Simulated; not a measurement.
MgPd: vacancy hop by nudged elastic band

Run with:

```bash
dft run input.yaml --threads 4 --pin off --max-ram 8192MiB --backend cpu --events-out ev --progress --plain --runs-dir out
```

The input file (plane waves):

```yaml
crystal:
  lattice:
    - [6.409482, 0.0, 0.0]
    - [0.0, 6.409482, 0.0]
    - [0.0, 0.0, 6.409482]
  atoms:
    - { symbol: Pd, position: [0.24952735, 0.24850816, 0.25069527] }
    - { symbol: Mg, position: [0.00561586, 0.00236373, 0.5001127] }
    - { symbol: Pd, position: [0.24927054, 0.24895602, 0.7517459] }
    - { symbol: Mg, position: [-0.00208378, 0.49519142, 0.00436521] }
    - { symbol: Pd, position: [0.24779564, 0.74788303, 0.2527432] }
    - { symbol: Mg, position: [-0.00184599, 0.49433636, 0.50039315] }
    - { symbol: Pd, position: [0.25021238, 0.74571174, 0.75103073] }
    - { symbol: Mg, position: [0.49728029, 0.00094806, 0.00116303] }
    - { symbol: Pd, position: [0.75131497, 0.24686169, 0.25159131] }
    - { symbol: Mg, position: [0.50116633, 0.00185495, 0.50135316] }
    - { symbol: Pd, position: [0.74372412, 0.24937533, 0.74438487] }
    - { symbol: Mg, position: [0.49860561, 0.49637396, 0.00393361] }
    - { symbol: Pd, position: [0.7498154, 0.74720839, 0.25354075] }
    - { symbol: Mg, position: [0.50100196, 0.49894308, 0.50213519] }
    - { symbol: Pd, position: [0.75157014, 0.75616847, 0.75161451] }
kpoints:
  mp_grid: { grid: [2, 2, 2] }
magnetization:
  spin_polarized: false
scf:
  occupations: { method: gaussian, width: 0.1 }
hamiltonian:
  pseudopotentials: { kind: paw }
  xc: pbe
basis:
  ecutwfc: 420
neb:
  images: 3
  relax_end_points: true
  climbing: true
  f_tol: 0.05
  max_iterations: 40
  order_check: false
  final_atoms:
    - { symbol: Pd, position: [0.24952735, 0.24850816, 0.25069527] }
    - { symbol: Mg, position: [0.00561586, 0.00236373, 0.5001127] }
    - { symbol: Pd, position: [0.24927054, 0.24895602, 0.7517459] }
    - { symbol: Mg, position: [-0.00208378, 0.49519142, 0.00436521] }
    - { symbol: Pd, position: [0.24779564, 0.74788303, 0.2527432] }
    - { symbol: Mg, position: [-0.00184599, 0.49433636, 0.50039315] }
    - { symbol: Pd, position: [0.25021238, 0.74571174, 0.75103073] }
    - { symbol: Mg, position: [0.99648297, 0.00059115, 0.00365369] }
    - { symbol: Pd, position: [0.75131497, 0.24686169, 0.25159131] }
    - { symbol: Mg, position: [0.50116633, 0.00185495, 0.50135316] }
    - { symbol: Pd, position: [0.74372412, 0.24937533, 0.74438487] }
    - { symbol: Mg, position: [0.49860561, 0.49637396, 0.00393361] }
    - { symbol: Pd, position: [0.7498154, 0.74720839, 0.25354075] }
    - { symbol: Mg, position: [0.50100196, 0.49894308, 0.50213519] }
    - { symbol: Pd, position: [0.75157014, 0.75616847, 0.75161451] }
```

Origin of the cell: a database entry, scaled a little.

The cell is 2×2×2 cells of MgPd with one Mg taken out; atom 8 (Mg) hops into the empty site, 3.20 Å away before the end points are relaxed. All atoms were shaken by about 0.02 Å first.

Output (shortened):

```
SCF iter   1: F=—  HF=-69257.252075 eV  Δρ=3.95e-3  dr2=3.38e-2  defer=48
SCF iter   2: F=—  HF=-69257.248086 eV  Δρ=1.58e-3  dr2=5.88e-3  defer=61
SCF iter   3: F=—  HF=-69257.247895 eV  Δρ=1.03e-3  dr2=3.63e-3  defer=61
[… 2 lines left out …]
SCF iter   6: F=—  HF=-69257.247061 eV  Δρ=1.32e-5  dr2=8.17e-7  defer=61
SCF iter   7: F=—  HF=-69257.247061 eV  Δρ=5.89e-6  dr2=1.85e-7
SCF iter   8: F=-69257.247061 eV  HF=-69257.247061 eV  Δρ=1.70e-6  dr2=1.01e-8
NEB iter   1: max|band force component| = 2.126e0 eV/Å  barrier→ = 2.6664 eV  barrier← = 2.6664 eV  Δτ_max = 0.1992 Å  (43 SCF iters)
NEB iter   2: max|band force component| = 9.828e-1 eV/Å  barrier→ = 1.1525 eV  barrier← = 1.1525 eV  Δτ_max = 0.1337 Å  (28 SCF iters)
NEB iter   3: max|band force component| = 2.950e-1 eV/Å  barrier→ = 0.7317 eV  barrier← = 0.7317 eV  CI = image 2  Δτ_max = 0.0467 Å  (25 SCF iters)
NEB iter   4: max|band force component| = 8.308e-2 eV/Å  barrier→ = 0.7226 eV  barrier← = 0.7226 eV  CI = image 2  Δτ_max = 0.0218 Å  (22 SCF iters)
NEB iter   5: max|band force component| = 1.593e-2 eV/Å  barrier→ = 0.7182 eV  barrier← = 0.7182 eV  CI = image 2  Δτ_max = 0.0000 Å  (21 SCF iters)
--- NEB band (5 images, 5 band iterations, 139 SCF iterations, 36 more in tests of the images' electronic states and relaxations of end points) ---
  forward barrier  = 0.718196 eV
  backward barrier = 0.718206 eV
  lagrangian_above_aufbau_ev (what the smearing adds, to first order; not taken off the barriers): saddle image -0.020574 eV, end points -0.039991 and -0.039964 eV
  climbing image's point = of an order that was not read
  energies are F+E_penalty+E_count in eV, relative to image 0
  image     s (Å)  Δ vs image 0  max|band force component| (eV/Å)
      0    0.0000      0.000000                                 —
      1    0.9212      0.297670                          1.465e-2
  *   2    1.8424      0.718196                          1.542e-2
      3    2.7613      0.299416                          1.593e-2
      4    3.6801     -0.000009                                 —
```

The converged band:

```
image  path over all atoms (Å)  ΔF (eV)  Mg x      y  z (Å)
    0                     0.00    0.000  3.20  -0.01   0.01
    1                     0.92    0.298  3.88  -0.01   0.01
    2                     1.84    0.718  4.80  -0.01   0.01
    3                     2.76    0.299  5.73  -0.01   0.01
    4                     3.68    0.000  6.40  -0.01   0.01
```

Relaxed start, forces in eV/Å:

```xyz
15
Lattice="6.409 0.000 0.000 0.000 6.409 0.000 0.000 0.000 6.409" Properties=species:S:1:pos:R:3:forces:R:3 pbc="T T T" image=0
Pd    1.568    1.563    1.581   -0.001   -0.001   -0.002
Mg   -0.003   -0.008    3.214   -0.001   -0.001    0.000
Pd    1.570    1.563    4.847   -0.004   -0.002   -0.001
Mg   -0.003    3.194    0.008    0.000    0.003    0.001
Pd    1.566    4.831    1.578    0.002   -0.003    0.001
Mg   -0.004    3.197    3.214    0.001    0.001   -0.001
Pd    1.567    4.831    4.848    0.000    0.000    0.004
Mg    3.201   -0.008    0.010    0.001   -0.001   -0.002
Pd    4.836    1.562    1.581   -0.001    0.000   -0.003
Mg    3.201   -0.010    3.213    0.002    0.003    0.002
Pd    4.834    1.562    4.847    0.002    0.000    0.001
Mg    3.202    3.197    0.009    0.000    0.000    0.001
Pd    4.837    4.831    1.578    0.002    0.000    0.001
Mg    3.202    3.198    3.214   -0.001    0.000   -0.002
Pd    4.837    4.831    4.849    0.000    0.001    0.000
```

Highest image (2), forces in eV/Å:

```xyz
15
Lattice="6.409 0.000 0.000 0.000 6.409 0.000 0.000 0.000 6.409" Properties=species:S:1:pos:R:3:forces:R:3 pbc="T T T" image=2
Pd    1.599    1.439    1.457    0.000   -0.001   -0.001
Mg   -0.021   -0.008    3.214   -0.001    0.000    0.000
Pd    1.600    1.439    4.971    0.000   -0.001    0.001
Mg   -0.021    3.196    0.009   -0.001    0.000    0.000
Pd    1.599    4.953    1.457    0.000    0.001   -0.001
Mg    0.222    3.196    3.214   -0.015    0.000    0.000
Pd    1.599    4.953    4.971    0.000    0.001    0.001
Mg    4.804   -0.008    0.009    0.000    0.001    0.000
Pd    4.804    1.790    1.808    0.000   -0.004   -0.004
Mg    3.220   -0.008    3.214    0.001    0.000    0.000
Pd    4.804    1.790    4.621    0.000   -0.004    0.004
Mg    3.220    3.197    0.010    0.001    0.000    0.000
Pd    4.804    4.603    1.808    0.000    0.003   -0.004
Mg    2.976    3.197    3.214    0.016    0.000    0.000
Pd    4.804    4.603    4.621    0.000    0.004    0.004
```

Relaxed end, forces in eV/Å:

```xyz
15
Lattice="6.409 0.000 0.000 0.000 6.409 0.000 0.000 0.000 6.409" Properties=species:S:1:pos:R:3:forces:R:3 pbc="T T T" image=4
Pd    1.629    1.562    1.580    0.003   -0.001   -0.001
Mg   -0.003   -0.009    3.215   -0.002    0.002    0.000
Pd    1.632    1.561    4.850   -0.002    0.000   -0.002
Mg   -0.003    3.196    0.009    0.000    0.001    0.001
Pd    1.631    4.831    1.579    0.000   -0.001    0.001
Mg   -0.002    3.197    3.215    0.000    0.000   -0.001
Pd    1.632    4.831    4.850    0.000    0.000    0.002
Mg    6.404   -0.008    0.010    0.003    0.000    0.000
Pd    4.773    1.563    1.583   -0.001   -0.001   -0.003
Mg    3.201   -0.008    3.214    0.001    0.000    0.000
Pd    4.772    1.562    4.847    0.000    0.000    0.002
Mg    3.202    3.195    0.010   -0.001    0.001   -0.001
Pd    4.772    4.830    1.580    0.001    0.002    0.001
Mg    3.201    3.196    3.214    0.000    0.001    0.002
Pd    4.772    4.831    4.849   -0.001   -0.001    0.000
```

Barrier of this path: 0.72 eV forwards, 0.72 eV backwards, after 5 band iterations.

Caveats: the k mesh is coarse if the cell is a metal; a small cell with a neutral vacancy and no spin, whose shape can make like sites unlike; the cell is held at a rescaled volume, and strain moves barriers; the hop was drawn among near neighbours and need not be the easiest path; few images and a loose tolerance, and neither the top nor the ends were tested for their order.

The run took 120 s on 4 threads of Intel(R) Xeon(R) Platinum 8375C CPU @ 2.90GHz (Ice Lake) (shared host), peak memory 1.5 GiB, from the program's own first density.
